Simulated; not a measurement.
ReSe2:

```
Re Se
1.0
     6.60650    0.00000    0.00000
    -3.25054    5.88107    0.00000
    -1.73319   -1.20207    6.38798
Re Se
4 8
Direct
  0.25260 0.69730 0.50570
  0.74740 0.30270 0.49430
  0.69620 0.69800 0.50630
  0.30380 0.30200 0.49370
  0.01070 0.87790 0.29110
  0.98930 0.12210 0.70890
  0.01700 0.63800 0.77800
  0.98300 0.36200 0.22200
  0.51250 0.64000 0.77720
  0.48750 0.36000 0.22280
  0.51070 0.87790 0.29110
  0.48930 0.12210 0.70890
```

Base run:

| Item | Value |
| --- | --- |
| Program | unnamed code |
| Functional | PBE |
| Potentials or basis | built-in PAW |
| Cutoff | 420 eV (not typed: the program's choice for these potentials) |
| k mesh | 5 × 5 × 4 |
| Occupations | fermi-dirac, width 0.05 eV |
| Spin | no spin polarisation |
| Hubbard terms | Re d U = 5.3 eV |

Its results: band gap on the k mesh 0.65 eV, indirect (least direct gap 0.86 eV); pressure 6.7 GPa; largest force 2.737 eV/Å.

Question: The run is repeated on the same cell with these changes: k mesh from 5 × 5 × 4 to 3 × 3 × 3; hubbard terms from Re d U = 5.3 eV to none; hubbard projectors from ortho-atomic (the default) to none. What comes out?

Answer: Band gap on the k mesh 0.79 eV, indirect (least direct gap 0.94 eV); pressure 7.3 GPa; largest force 2.966 eV/Å.

Several settings changed at once, so the effect can't be laid on one alone.

Caveats: spin-orbit coupling is left out, which moves the levels of the heavy elements; forces of over 1 eV/Å show positions far from the minimum, so gaps and moduli don't describe the material at rest; odd divisions of the mesh miss points on the zone boundary, where band edges often lie, so the gap on the mesh can be too wide (some runs).

A k mesh can miss the band edges.

Wall time of the runs with 12 atoms in the input: PBE single point, 27 s; PBE+U band structure, 2.7 min. They ran on 2 threads of AMD EPYC 7R43 (Zen 3). Launch command: `dft run input.yaml --threads 2 --pin off --max-ram 5120MiB --backend cpu --events-out ev --progress --plain --runs-dir out`. The times give a sense of scale, and aren't a controlled comparison. The hosts were shared, so the times are rough. The program was a development build.
